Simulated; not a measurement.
A plane-wave DFT run (scalar-relativistic PAW potentials unless the input names others): input and command.

```yaml
crystal:
  lattice:
    - [-2.8748702907, 2.8748702907, 5.1306837339]
    - [2.8748702907, -2.8748702907, 5.1306837339]
    - [2.8748702907, 2.8748702907, -5.1306837339]
  atoms:
    - { symbol: Mg, position: [0.5, 0.5, 0.0] }
    - { symbol: Mg, position: [0.25, 0.75, 0.5] }
    - { symbol: Si, position: [0.0, 0.0, 0.0] }
    - { symbol: Si, position: [0.75, 0.25, 0.5] }
    - { symbol: P, position: [0.375, 0.3327776006, 0.4577776006] }
    - { symbol: P, position: [0.6672223994, 0.125, 0.0422223994] }
    - { symbol: P, position: [0.875, 0.9172223994, 0.5422223994] }
    - { symbol: P, position: [0.0827776006, 0.625, 0.9577776006] }
basis:
  ecutwfc: 420
kpoints:
  mp_grid: { grid: [8, 8, 8] }
hamiltonian:
  xc: pbe
scf:
  occupations: { method: methfessel_paxton, width: 5.0 }
  max_iter: 80
output:
  forces: true
  eigenvalues: true
  stress: true
```

```bash
dft run input.yaml --threads 1 --pin off --max-ram 2560MiB --backend cpu --events-out ev --progress --plain --runs-dir out
```

Abridged log:
```
Basis set: ecut = 420 eV, 3329 PW (Γ), exchange–correlation on 90×90×90 points (8 copies of the dense FFT grid, shifted against one another)
Bands: 82, of which v1, the nominal top of the filled ones, is band 24 counted from 1 (23 counted from 0)
Symmetry: 8 space group operations
k-points: 59 of 512 (time reversal used)
SCF iter   1: F=—  HF=-8141.492660 eV  |F-HF|=—  |Δ(HF+E_count)|=         —  Δρ=1.25e-2  dr2=5.05e-1  ethr=1.77e-3  ⟨swp⟩=7.0  Hψ=25562  notcnv=0
SCF iter   2: F=—  HF=-8141.392911 eV  |F-HF|=—  |Δ(HF+E_count)|=   9.97e-2  S|Δr|=    0.00e0  Δρ=6.81e-3  dr2=1.45e-1  ethr=1.05e-3  ⟨swp⟩=1.0  Hψ=5605  notcnv=0
SCF iter   3: F=—  HF=-8141.362902 eV  |F-HF|=—  |Δ(HF+E_count)|=   3.00e-2  S|Δr|=    0.00e0  Δρ=1.42e-3  dr2=5.31e-3  ethr=3.03e-4  ⟨swp⟩=1.9  Hψ=5100  notcnv=0
SCF iter   4: F=—  HF=-8141.364233 eV  |F-HF|=—  |Δ(HF+E_count)|=   1.33e-3  S|Δr|=    0.00e0  Δρ=3.99e-4  dr2=4.07e-4  ethr=1.11e-5  ⟨swp⟩=2.4  Hψ=6959  notcnv=0
SCF iter   5: F=—  HF=-8141.364511 eV  |F-HF|=—  |Δ(HF+E_count)|=   2.78e-4  S|Δr|=    0.00e0  Δρ=1.07e-4  dr2=2.45e-5  ethr=8.49e-7  ⟨swp⟩=2.4  Hψ=7535  notcnv=0
SCF iter   6: F=—  HF=-8141.364566 eV  |F-HF|=—  |Δ(HF+E_count)|=   5.41e-5  S|Δr|=    0.00e0  Δρ=3.12e-5  dr2=1.69e-6  ethr=5.11e-8  ⟨swp⟩=2.3  Hψ=8696  notcnv=0
SCF iter   7: F=—  HF=-8141.364567 eV  |F-HF|=—  |Δ(HF+E_count)|=   1.00e-6  S|Δr|=    0.00e0  Δρ=1.10e-5  dr2=2.52e-7  ethr=3.52e-9  ⟨swp⟩=2.0  Hψ=7303  notcnv=0
SCF iter   8: F=-8141.364567 eV  HF=-8141.364567 eV  |F-HF|=9.66e-9  |Δ(HF+E_count)|=   1.45e-7  S|Δr|=    0.00e0  Δρ=2.78e-6  dr2=1.81e-8  ethr=2.08e-10  ⟨swp⟩=9.6  Hψ=19177  notcnv=0
SCF 1 converged in 8 iterations: F = -8141.364567 eV  dr2 = 1.81e-8
SCF converged after 8 iterations
Stability not checked: this state was not tested for a lower state beside it, because cold or Methfessel-Paxton smearing, or corrected tetrahedra, fill the levels in a way that the test cannot read (fill_not_monotonic; see scf.lower_state_search)
Free energy (F): -8141.364567 eV
Harris-Foulkes:  -8141.364567 eV  (|F-HF|=9.66e-9)
Internal energy: -8144.684394 eV  (E = F + TS)
E sigma→0 (E₀):  -8142.194523 eV
Entropy (-TS):   3.319827 eV (414.978 meV/atom)
Fermi energy:    6.248263 eV
Step filling:    the computed levels leave a gap of 1.4745 eV = 0.3 smearing widths at the electron count; against every level under it full and every level over it empty, smearing changes F+E_penalty+E_count by +4234.451 meV and its σ→0 estimate by +3404.495 meV
--- Forces (eV/Å), atoms counted from 1 ---
  atom   1  Mg     0.00000000     0.00000000     0.00000000
  atom   2  Mg     0.00000000     0.00000000     0.00000000
  atom   3  Si     0.00000000     0.00000000     0.00000000
  atom   4  Si     0.00000000     0.00000000     0.00000000
  atom   5  P      0.12399358     0.00000000     0.00000000
  atom   6  P      0.00000000    -0.12399358     0.00000000
  atom   7  P     -0.12399358     0.00000000     0.00000000
  atom   8  P      0.00000000     0.12399358     0.00000000
--- Stress (GPa, compression-positive) ---
        0.882516       0.000000       0.000000
        0.000000       0.882516       0.000000
        0.000000       0.000000       0.691630
  P = ⅓ Tr σ = 0.8189 GPa (8.189 kbar)
```

Task: What is wrong with this input?

Result: The fault is a smearing of electronvolts (scf.occupations: {"method": "gaussian", "width": 0.02} → {"method": "methfessel_paxton", "width": 5.0}, the first being the value of the sound run). Setting it back cures it. The run converged all the same, with an energy at zero smearing 412 meV/atom above the reference's, pressure 0.82 GPa, largest force 0.124 eV/Å, gap on the mesh 1.47 eV, so convergence alone doesn't show that an input is right. A reference run on usual settings, whose relaxation ended at this geometry, converged, and the end of its own relaxation has pressure -0.03 GPa, largest force 0.001 eV/Å, gap on the mesh 1.38 eV.

It took 75 s on 1 thread of Arm Neoverse V1, on a shared host, peak memory 0.87 GiB.